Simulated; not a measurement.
## PdSeO3, space group P2_1/m: a dry run that shows the plan, step by step

Program: an electronic-structure code through its Python package.

The cells in order, each with its output:

```python
from dataclasses import dataclass
from dataclasses import replace

import dft as az
```

```python
@dataclass(frozen=True)
class Settings:
    functional: str = "pbe"
    ecut: int = 420
    k_spacing: float = 0.26
    occupations: str = "fermi_dirac"
    width_ev: float = 0.1
```

```python
opts = Settings()
```

```python
xtal = (
    az.Lattice.of([3.8884, 0.0, 0.0], [0.0, 6.417, 0.0], [-0.68190553, 0.0, 6.06689796])
    .atom("Pd", [0.0, 0.0, 0.0])
    .atom("Pd", [0.0, 0.5, 0.0])
    .atom("Se", [0.56076, 0.25, 0.32661])
    .atom("Se", [0.43924, 0.75, 0.67339])
    .atom("O", [0.2979, 0.0407, 0.2873])
    .atom("O", [0.7021, 0.5407, 0.7127])
    .atom("O", [0.7021, 0.9593, 0.7127])
    .atom("O", [0.2979, 0.4593, 0.2873])
    .atom("O", [0.7088, 0.25, 0.0602])
    .atom("O", [0.2912, 0.75, 0.9398])
)
```

```python
xtal.resolved().sites[-1]
```

    Site(symbol='O', position=(0.2912, 0.75, 0.9398), moment=None, axis=None, held=None, saved=None)

```python
job = (
    xtal.calculation()
    .functional(opts.functional)
    .basis(opts.ecut)
    .kpoints(spacing=opts.k_spacing)
    .occupations(opts.occupations, width=opts.width_ev)
)
for repeats in [(1, 1, 1), (2, 1, 1), (2, 2, 1), (2, 2, 2)]:
    told = replace(job, crystal=xtal.supercell(*repeats)).session().plan(dry_run=True).describe()
    print(repeats, "bands", told.n_bands, "plane waves", tuple(told.n_pw_range), "k-points", len(told.kweights), "grid", tuple(told.fft_dense), "operations", told.n_sym_ops)
```

    (1, 1, 1) bands 62 plane waves (2934, 2987) k-points 45 grid (27, 45, 45) operations 4
    (2, 1, 1) bands 124 plane waves (5894, 5936) k-points 30 grid (54, 45, 45) operations 8
    (2, 2, 1) bands 248 plane waves (11798, 11872) k-points 20 grid (54, 90, 45) operations 16
    (2, 2, 2) bands 496 plane waves (23618, 23706) k-points 12 grid (54, 90, 90) operations 32

Timing: the run behind this (10 atoms in its input) took 1.9 s (wall time) on one thread of AMD EPYC 9R45 (Zen 5). The host was shared, so the time is rough. The program was a development build.
